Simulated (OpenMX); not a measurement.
Runs of OpenMX 3.8.5 on TaRu. The structure is orthorhombic, space group Cmmm (No. 65). The conventional cell has a = 3.308 Å, b = 4.683 Å, c = 4.162 Å, α = 90.00°, β = 90.00°, γ = 90.00°. Around Ta (site symmetry mmm) lie 4 Ru at 2.66 Å and 4 Ta at 2.87 Å. Ru (site symmetry mmm) is surrounded by 4 Ta at 2.66 Å and 4 Ru at 2.87 Å. The cell comes from a database or a generator and needn't be the stable form of this composition.

```tsv
cell	gap on the mesh (eV)	pressure (GPa)
Cmmm, 16.12 Å³/atom	none	0.0
Cmmm, 14.86 Å³/atom	none	22.8
Cmmm, 17.44 Å³/atom	none	(a)
Cmmm, 15.48 Å³/atom	none	(b)
Cmmm, 16.77 Å³/atom	none	-8.5
```

Alike in all rows: task single point; level PBE; potentials or basis OpenMX 2013 PBE set, Ta7.0-s3p2d2f1, Ru7.0-s3p2d2, grid cutoff 400 Ry; no spin polarisation; k mesh 7 × 7 × 5; smearing fermi-dirac 0.05 eV.

Task: Estimate the missing entries.

Result: (a) -15.6; (b) 10.3.

Caveats: the basis of atomic orbitals isn't converged, which shifts pressures, moduli and gaps.

A k mesh can miss the band edges, and the runs leave out spin-orbit coupling on Ru, Ta.

A gap of «none» marks a metal or a gap under the smearing width.

Time and hardware: 5 timed runs behind this (PBE single point; inputs of 2 atoms) needed 2 to 2.5 min of wall time each (median 2.1 min), on one thread of Arm Neoverse V1. Launch command: `openmx TaRu.dat -nt 1 > TaRu.std`. The hosts were shared with other jobs.
